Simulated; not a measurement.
HF on a (100) slab of GaN (P6_3mc (No. 186)), 6 planes, outer planes GaN (top) and GaN (bottom), its top face closed with H, its bottom face closed with H, 1 a cell of 33.3 Å², relaxed and still whole (its atoms last):

```yaml
crystal:
  lattice:
    - [6.39313, 0.00000, 0.00000]
    - [0.00000, 5.20857, 0.00000]
    - [0.00000, 0.00000, 27.38697]
  atoms:
    - { symbol: Ga, position: [0.50000, 0.00081, 0.34556] }
    - { symbol: Ga, position: [0.00000, 0.00081, 0.34556] }
    - { symbol: N, position: [0.50000, 0.62419, 0.34556] }
    - { symbol: N, position: [0.00000, 0.62419, 0.34556] }
    - { symbol: Ga, position: [0.75000, 0.50081, 0.37925] }
    - { symbol: Ga, position: [0.25000, 0.50081, 0.37925] }
    - { symbol: N, position: [0.75000, 0.12419, 0.37925] }
    - { symbol: N, position: [0.25000, 0.12419, 0.37925] }
    - { symbol: Ga, position: [0.75000, 0.00081, 0.44664] }
    - { symbol: Ga, position: [0.25000, 0.00081, 0.44664] }
    - { symbol: N, position: [0.75000, 0.62419, 0.44664] }
    - { symbol: N, position: [0.25000, 0.62419, 0.44664] }
    - { symbol: Ga, position: [0.00017, 0.49973, 0.48089] }
    - { symbol: Ga, position: [0.49964, 0.50007, 0.48089] }
    - { symbol: N, position: [0.00021, 0.12322, 0.48100] }
    - { symbol: N, position: [0.49989, 0.12369, 0.48075] }
    - { symbol: Ga, position: [0.00103, 0.99676, 0.54781] }
    - { symbol: Ga, position: [0.49949, 0.99761, 0.54744] }
    - { symbol: N, position: [0.00008, 0.62297, 0.54811] }
    - { symbol: N, position: [0.49861, 0.62356, 0.54811] }
    - { symbol: Ga, position: [0.24932, 0.50920, 0.58509] }
    - { symbol: Ga, position: [0.74932, 0.50714, 0.58276] }
    - { symbol: N, position: [0.25058, 0.12895, 0.58021] }
    - { symbol: N, position: [0.75037, 0.12970, 0.57942] }
    - { symbol: H, position: [0.50004, 0.09690, 0.29085] }
    - { symbol: H, position: [0.99997, 0.09685, 0.29085] }
    - { symbol: H, position: [0.49996, 0.55723, 0.31040] }
    - { symbol: H, position: [0.00001, 0.55721, 0.31040] }
    - { symbol: H, position: [0.24642, 0.59993, 0.63947] }
    - { symbol: H, position: [0.74956, 0.58378, 0.63915] }
    - { symbol: H, position: [0.25570, 0.06023, 0.61536] }
    - { symbol: H, position: [0.74279, 0.07098, 0.61519] }
    - { symbol: F, position: [0.57295, 0.94228, 0.67419] }
    - { symbol: H, position: [0.62885, 0.77847, 0.66429] }
```

Computed with DFT PBE+D3(BJ), scalar-relativistic, plane waves, PAW. Cutoff 420 eV; k points 3×3×1 on the computed 34-atom cell (Γ-centred); Gaussian smearing, width 0.05 eV; no spin polarisation. A dipole correction removes the field between periodic images along c.

It binds with 0.41 eV a molecule against the clean slab and the free molecule (no zero-point or thermal terms); its shortest contact is H–H 1.45 Å. Take first-order desorption with no barrier to adsorption, no reaction on the face and an assumed prefactor of 10^13 s⁻¹.

(1) How long does a molecule stay at 400 K?

(2) Where does its peak lie in a desorption experiment heated at 2 K/s?

(3) Is this physisorption or chemisorption?

Answers

(1) τ = ν⁻¹·exp(E/k_BT) with k_BT = 0.0345 eV: E/k_BT = 11.9, so τ ≈ 1×10^-8 s. At about one hit a site a second (10⁻⁶ mbar) the coverage is near τ × 1 s⁻¹, so a layer needs roughly 7×10^1 mbar.

(2) The peak obeys E/(k_B·T_p²) = (ν/β)·exp(−E/k_BT_p). Solving gives T_p ≈ 154 K (E/k_BT_p = 30.8). An error of 0.1 eV in E moves it by about 38 K, and larger molecules have larger prefactors, which lowers it.

(3) The tightest contact, H–Ga 2.75 Å, is 1.80 times the sum of covalent radii, and deformation and lateral interaction add up to +0.03 eV; about 0.02 e cross the plane between them. This is physisorption.

Wall times, where recorded: PBE+D3(BJ) cell relaxation (4 atoms), 4.7 s on 8 threads; PBE+D3(BJ) single point (3 runs, 2 to 34 atoms), 1.4 to 15 s each on 4 threads; PBE+D3(BJ) relaxation (4 runs, 2 to 34 atoms), 19 s to 6.8 min each on 1 to 8 threads. They ran on Intel Xeon 6975P-C (Granite Rapids), where recorded. Launch command of the longest: `dft run input.yaml --threads 4 --pin off --max-ram 10240MiB --backend cpu --events-out ev --progress --plain --runs-dir out`. Each time covers all that its run computed. Some hosts were shared, so the times are rough. The program was a development build.
